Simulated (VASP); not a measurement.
Input of a VASP 6.6.1 run:

The input INCAR:

```
SYSTEM = MgTe
  PREC = Accurate
  ENCUT = 520
  EDIFF = 1E-7
  ISMEAR = 0
  SIGMA = 0.1
  LREAL = .False.
  LASPH = .True.
  NELM = 60
  ALGO = Normal
  ISIF = 2
  LWAVE = .False.
  LCHARG = .False.
  GGA = PS
  NBANDS = 11
```

The input KPOINTS:

```
regular mesh
0
Gamma
  6 6 6
  0 0 0
```

POSCAR

```
MgTe
1.0
    0.0000000000      2.9723952200      2.9723952200
    2.9723952200      0.0000000000      2.9723952200
    2.9723952200      2.9723952200      0.0000000000
Mg Te
1 1
Direct
    0.0000000000      0.0000000000      0.0000000000
    0.5000000000      0.5000000000      0.5000000000
```

Potentials or basis: VASP PAW PBE potentials, release 64 (Mg, Te).

The run is started by

```console
$ cat potpaw_PBE.64/Mg/POTCAR potpaw_PBE.64/Te/POTCAR > POTCAR
$ mpirun -np 1 vasp_std > vasp.out
```

Question: Predict the pressure.

Answer: -0.9 GPa.

Question: Predict the band gap on the k mesh.

Answer: 0.42 eV, indirect (least direct gap 2.12 eV).

Caveat: the PAW data sets were made with another functional, which shifts forces and pressure a little; spin-orbit coupling is left out, which moves the levels of the heavy elements. A k mesh can miss the band edges.

Time and hardware: the PBEsol single point behind this (2 atoms in its input) took 9.1 s (wall time) on one MPI rank of Intel Xeon Platinum 8259CL (Skylake/Cascade Lake). The host was shared with other jobs, which can slow a run.
